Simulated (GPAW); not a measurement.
Here is a GPAW 26.7.0 calculation.

run.py

```python
import numpy as np
from ase.dft.bandgap import bandgap
from ase.io import read, write
from gpaw import GPAW, PW
from gpaw.response.df import DielectricFunction

atoms = read('POSCAR')

calc = GPAW(mode=PW(550),
            xc='PBE',
            kpts={'size': (6, 6, 3), 'gamma': True},
            occupations={'name': 'fermi-dirac', 'width': 0.001},
            nbands=28,
            convergence={'density': 1e-06},
            maxiter=150,
            txt='gpaw.txt')
atoms.calc = calc
energy = atoms.get_potential_energy()
calc.write('gs.gpw')
write('result.traj', atoms)
print(f'Energy: {energy:.6f} eV')
print('Fermi level:', round(calc.get_fermi_level(), 4), 'eV')
print(f'Gap: {bandgap(calc)[0]:.4f} eV, direct: {bandgap(calc, direct=True)[0]:.4f} eV')

for size in [(7, 7, 4)]:
    name = 'x'.join(str(n) for n in size)
    dense = calc.fixed_density(kpts={'size': size, 'gamma': True},
                               nbands=62, convergence={'bands': 56, 'eigenstates': 1e-7},
                               update_fermi_level=True, txt=f'dense-{name}.txt')
    dense.write(f'{name}.gpw', mode='all')
    df = DielectricFunction(f'{name}.gpw', frequencies=np.array([0.0]), hilbert=False, eta=0.001,
                            ecut=80, nbands=56, intraband=False, txt=f'df-{name}.txt')
    for xc in ['RPA']:
        for direction in ['x', 'y', 'z', [0, 1, 1], [1, 0, 1], [1, 1, 0]]:
            e0, e = df.get_macroscopic_dielectric_constant(xc=xc, direction=direction)
            print(f'{name} {xc} {direction}: {e0:.4f} without, {e:.4f} with local fields')
```

POSCAR

```
MgTe
1.0
    4.5200000000      0.0000000000      0.0000000000
   -2.2600000000      3.9144348251      0.0000000000
    0.0000000000      0.0000000000      7.3300000000
Te Mg
2 2
Direct
    0.6666666667      0.3333333333      0.8850000000
    0.3333333333      0.6666666667      0.3850000000
    0.6666666667      0.3333333333      0.5000000000
    0.3333333333      0.6666666667      0.0000000000
```

Potentials or basis: GPAW PAW data sets (gpaw-data 1.2.1), pw.

Command:

```sh
$ OMP_NUM_THREADS=1 python run.py
```

(1) Estimate the electronic dielectric tensor (diagonal).

(2) What does it give for the band gap on the k mesh?

## Answers

(1) 4.93, 4.93, 5.05.

(2) 2.57 eV, direct.

Caveat: the long-wavelength limit can be off by a per cent or two; spin-orbit coupling is left out, which moves the levels of the heavy elements; an odd mesh through Γ misses points on the zone boundary, where band edges often lie.

Time and hardware: the GPAW run behind this (4 atoms in its input) took 5.8 min (wall time) on one thread of Intel Xeon at 2.5 GHz (Skylake/Cascade Lake). The host was shared with other jobs, which can slow a run.
